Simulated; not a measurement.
# Response properties of Ba₂NCl (R-3m)

Conventional cell: a = 4.048 Å, b = 4.048 Å, c = 22.625 Å, α = 90.00°, β = 90.00°, γ = 120.00°. Around Ba (atom 1) lie 3 N at 2.76 Å. N (atom 3) is surrounded by 6 Ba at 2.76 Å. Around Cl (atom 4) lie 6 Ba at 3.28 Å.

The structure is one entry of a database and needn't be the stable phase. The program runs use the cell relaxed by PAW under their functional.

(1) What are its gap and electron mass? (PBEsol, all-electron LAPW, scalar-relativistic; a = 4.048, c = 22.625 Å; k mesh 6×6×6, fixed occupations, basis error target 1 meV/atom)

(2) How stiff is it? (PBEsol, all-electron LAPW, scalar-relativistic; a = 4.048, c = 22.625 Å; k mesh 6×6×6, strains of ±0.008, fixed occupations, basis error target 1 meV/atom)

(3) How does it vibrate? (PBEsol, all-electron LAPW, scalar-relativistic; a = 4.048, c = 22.625 Å; k mesh 6×6×6, fixed occupations, basis error target 0.5 meV/atom; q mesh 1×1×1)

(4) How does it screen a field? (PBEsol, PAW on the program's default frozen-core files (fitted under PBE), scalar-relativistic; a = 4.048, c = 22.625 Å; k mesh 6×6×6, fixed occupations, cutoff 420 eV)

(5) How much do local fields and the kernel change ε∞?

## Answers

(1) Kohn-Sham band edges (the gap between refined extrema, the direct gap on the fine mesh): gap = 0.90 eV, least direct gap = 0.90 eV, electron conductivity mass = 0.561 mₑ, ε∞ without local fields (PAW) = 5.89.

(2) Elastic moduli (Hill averages, relaxed ions; θ_D from sound speeds over directions): B = 45.7 GPa, G = 20.1 GPa, C11 = 70.0 GPa, C33 = 82.6 GPa, C44 = 23.4 GPa, ν = 0.308, θ_D = 220 K.

(3) Harmonic phonons by finite displacements (no LO-TO term; negative means unstable): highest mode = 359 cm⁻¹, lowest optical at Γ = 65.8 cm⁻¹.

(4) Dielectric response and Born charges by linear response (direction means): ε∞ = 5.27, largest |Z*| = 3.43 e, ε₀ = 55.7.

(5) From 5.89 (independent particles) to 5.27 (linear response), -11 %. The two sums use different k meshes, so a part of a few per cent can be the mesh's.

Caveats: no spin-orbit coupling on heavy atoms (band edges); semilocal gaps are low, and light masses and ε∞ follow the gap (band edges); zone-boundary modes aren't tested (phonons, field response); frozen-core PAW files fitted under PBE, their cores solved anew for the functional of the run (field response); semilocal gaps are low, so ε∞ comes out large.

Run times: 6 of the runs behind this needed 7.4 s to 10 min of wall time each (median 3.8 min), on 1 to 2 threads of various AMD EPYC, Arm Neoverse and Intel Xeon processors. Of these: PBEsol band structure (2 runs, 4 atoms), 77 s to 1.8 min each on 2 threads; PBEsol phonon run (2 runs), 5.9 to 7.1 min each on one thread; PBEsol elastic-constant run (4 atoms), 10 min on 2 threads. Launch command of the longest: `dft run input.yaml --threads 2 --pin off --max-ram 5120MiB --backend cpu --events-out ev --progress --plain --runs-dir out`. Each time covers all that its run computed. The hosts were shared, so the times are rough. The program was a development build.
